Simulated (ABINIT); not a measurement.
SrMoO3:

```
Mo Sr O
1.0
     4.08058    0.00000    0.00000
     0.00000    4.08058    0.00000
     0.00000    0.00000    4.08058
Mo Sr O
1 1 3
Direct
  0.00000 0.00000 0.00000
  0.50000 0.50000 0.50000
  0.00000 0.00000 0.50000
  0.00000 0.50000 0.00000
  0.50000 0.00000 0.00000
```

The cell is a database's computed one.

Base run:

| Item | Value |
| --- | --- |
| Program | ABINIT 10.8.3 (patched build) |
| Functional | rPW86PBE |
| Potentials or basis | JTH PAW PBE v2.0 |
| Cutoff | 626 eV |
| k mesh | 7 × 7 × 7 |
| Occupations | fermi-dirac, width 0.05 eV |
| Spin | no spin polarisation |

Its results: band gap on the k mesh none (metal or under the smearing width); pressure -5.1 GPa.

After a change of settings the same cell gave: band gap on the k mesh none (metal or under the smearing width); pressure -10.0 GPa. Which change was it?
A. functional from rPW86PBE to WC
B. functional from rPW86PBE to BP86
C. functional from rPW86PBE to HCTH407
D. functional from rPW86PBE to PBEsol; k mesh from 7 × 7 × 7 to 3 × 3 × 3

B.

Caveats: the PAW data sets were made with another functional, which shifts forces and pressure a little.

Time and hardware: 9 timed runs behind this (inputs of 5 atoms) needed 18 s to 3.1 min of wall time each (median 2.4 min), on one thread of Arm Neoverse V1. For example: PBEsol single point, 27 s; BP86 band structure, 2.5 min. The times give a sense of scale, and aren't a controlled comparison. The hosts were shared, so the times are rough.
